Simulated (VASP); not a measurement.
A run of VASP 6.6.1:

Contents of INCAR:

```
PREC = Accurate
ENCUT = 520
EDIFF = 1E-6
ISMEAR = 0
SIGMA = 0.05
LREAL = F
LASPH = T
NELM = 100
ALGO = Fast
ISIF = 2
LWAVE = F
LCHARG = F
GGA = PS
NBANDS = 11
```

Contents of KPOINTS:

```
Automatic mesh
0
Gamma
  10 10 10
```

The input POSCAR:

```
MgTe
1.0
    0.0000000000      2.9723952200      2.9723952200
    2.9723952200      0.0000000000      2.9723952200
    2.9723952200      2.9723952200      0.0000000000
Mg Te
1 1
Direct
    0.0000000000      0.0000000000      0.0000000000
    0.5000000000      0.5000000000      0.5000000000
```

Potentials or basis: VASP PAW PBE potentials, release 64 (Mg, Te).

Run with:

```sh
$ cat potpaw_PBE.64/Mg/POTCAR potpaw_PBE.64/Te/POTCAR > POTCAR
$ mpirun -np 1 vasp_std > vasp.out
```

Hardware: 1 thread of Intel(R) Xeon(R) Platinum 8488C (Sapphire Rapids) (shared host).

Problem. Estimate the wall time of this run.

Solution. Run time: 19 s on 1 thread of Intel(R) Xeon(R) Platinum 8488C (Sapphire Rapids), on a shared host, peak memory 0.19 GiB. Counts: scf iterations 12, k points 47.
